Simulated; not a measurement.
ZrBrN:

```
Zr Br N
1.0
     3.61974    0.00000    0.00000
     0.00000    4.11929    0.00000
     0.00000    0.00000    9.02239
Zr Br N
2 2 2
Direct
  0.50000 0.00000 0.90199
  0.00000 0.50000 0.09801
  0.50000 0.50000 0.32986
  0.00000 0.00000 0.67014
  0.50000 0.50000 0.96949
  0.00000 0.00000 0.03051
```

The cell is a database's computed one.

Base run:

```yaml
Program: an electronic-structure code
Functional: PBEsol
Potentials_or_basis: all-electron LAPW, scalar-relativistic
Cutoff: 318 eV
Density_cutoff: 1274 eV
Basis_error_allowed: 0.001 eV/atom
k_mesh: 7 × 7 × 3
Occupations: fermi-dirac, width 0.05 eV
Spin: no spin polarisation
```

Its results: band gap on the k mesh 1.75 eV, direct; pressure -2.1 GPa; largest force 0.232 eV/Å.

Q: The run is repeated on the same cell with these changes: functional from PBEsol to LDA; basis error allowed from 0.001 eV/atom to 0.002 eV/atom. What comes out?

A: Band gap on the k mesh 1.73 eV, direct; pressure -4.5 GPa; largest force 0.357 eV/Å.

Caveats: an odd mesh through Γ misses points on the zone boundary, where band edges often lie (some runs); this functional lacks dispersion, which binds the layers, so the pressure and a relaxed spacing across them are unreliable (some runs).

Not every run made on this cell is shown here.

Wall time of the runs with 6 atoms in the input: LDA band structure, 16 s; PBEsol single point, 20 s. They ran on 4 threads of Intel Xeon 6975P-C (Granite Rapids). The times give a sense of scale, and aren't a controlled comparison. The hosts were shared, so the times are rough. The program was a development build.
